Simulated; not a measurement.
The system is CuF2.

```
CELL_PARAMETERS angstrom
3.74701 0.00000 0.00000
0.00000 3.74701 0.00000
0.00000 0.00000 3.60731
ATOMIC_POSITIONS crystal
Cu 0.00000 0.00000 0.00000
F 0.00000 0.50000 0.00000
F 0.50000 0.00000 0.00000
```

The cell comes from a database or a generator and needn't be the stable form of this composition.

* Program: an electronic-structure code
* Task: single point
* Functional: PBEsol
* Potentials or basis: built-in PAW
* Cutoff: 420 eV (not typed: the program's choice for these potentials)
* k mesh: 7 × 7 × 7
* Occupations: fermi-dirac, width 0.05 eV
* Spin: no spin polarisation

On this cell: pressure -3.1 GPa; largest force under 0.003 eV/Å; band gap on the k mesh none (metal or under the smearing width).

The same run follows on a disturbed copy (atoms moved at random, drawn with an rms of 0.05 Å):

```
Cu F
1.0
     3.74701    0.00000    0.00000
     0.00000    3.74701    0.00000
     0.00000    0.00000    3.60731
Cu F
1 2
Direct
  0.99534 0.98139 0.00582
  0.99832 0.49842 0.98723
  0.49789 0.97746 0.00039
```

**Question.** What changes?

**Answer.** The energy (extrapolated to zero smearing) moves by +13.4 meV/atom; pressure -2.6 GPa; largest force 1.147 eV/Å; band gap on the k mesh none (metal or under the smearing width).

Forces in eV/Å, atoms in the order of the input:
```
Cu   0.156  0.991 -0.081
F   -0.012 -1.146  0.034
F   -0.144  0.155  0.047
```

Stress tensor (GPa, compression positive):
```
-4.44 -0.02  0.01
-0.02 -3.41  0.23
 0.01  0.23 -0.03
```

Caveats: an odd number of electrons without spin polarisation forces a metal; a magnetic or distorted state may lie lower; the run has no spin polarisation; semilocal functionals often make such compounds metallic where correlation or magnetic order opens a gap, which also shifts bond lengths; the PAW data sets come from PBE, with cores solved anew for the run's functional, which leaves a small shift of forces and pressure.

Cost: of two timed runs behind this (PBEsol single point; inputs of 3 atoms), the shorter needed 2.6 s of wall time and the longer 12 s, on one thread of Intel Xeon at 2.3 GHz. Launch command: `dft run input.yaml --threads 1 --pin off --max-ram 3584MiB --backend cpu --events-out ev --progress --plain --runs-dir out`. The hosts were shared with other jobs. The program was a development build.
